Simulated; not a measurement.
The system is NiPt.

```xyz
2
Lattice="1.3536 0.7815 4.2296 -1.3536 0.7815 4.2296 0.0000 -1.5630 4.2296" Properties=species:S:1:pos:R:3 pbc="T T T"
Pt    0.0000    0.0000    6.3445
Ni    0.0000    0.0000    0.0000
```

The cell comes from a database or a generator and needn't be the stable form of this composition.

Base run:

| Item | Value |
| --- | --- |
| Program | unnamed code |
| Functional | PBEsol |
| Potentials or basis | all-electron LAPW, scalar-relativistic |
| Cutoff | 289 eV |
| Density cutoff | 1156 eV |
| Basis error allowed | 0.001 eV/atom |
| k mesh | 11 × 11 × 11 |
| Occupations | fermi-dirac, width 0.05 eV |
| Spin | collinear spin, ferromagnetic start |
| Starting moments | [0.0, 1.0] μB |

Its results: pressure -7.2 GPa; net moment 1.03 μB per cell; site moments Pt +0.25; Ni +0.82 μB.

The run is repeated on the same cell with these changes: hubbard terms from none to Ni d U = 4 eV, Pt d U = 4 eV. What comes out?

Pressure -0.2 GPa; net moment 1.18 μB per cell; site moments Pt +0.16; Ni +1.07 μB.

Caveats: the magnetic state may not be the lowest (some runs); U is the effective U less J, on atomic orbitals that reach past the spheres (some runs); the U is typed as a test and isn't derived for this compound (some runs).

Not every run made on this cell is shown here.

Time and hardware: of two timed runs behind this (inputs of 2 atoms), the shorter took 88 s of wall time and the longer 2.5 min, on 2 threads of Arm Neoverse V1. Among them: PBEsol band structure, 88 s. Launch command: `dft run input.yaml --threads 2 --pin off --max-ram 6144MiB --backend cpu --events-out ev --progress --plain --runs-dir out`. The hosts were shared, and the program was a development build.
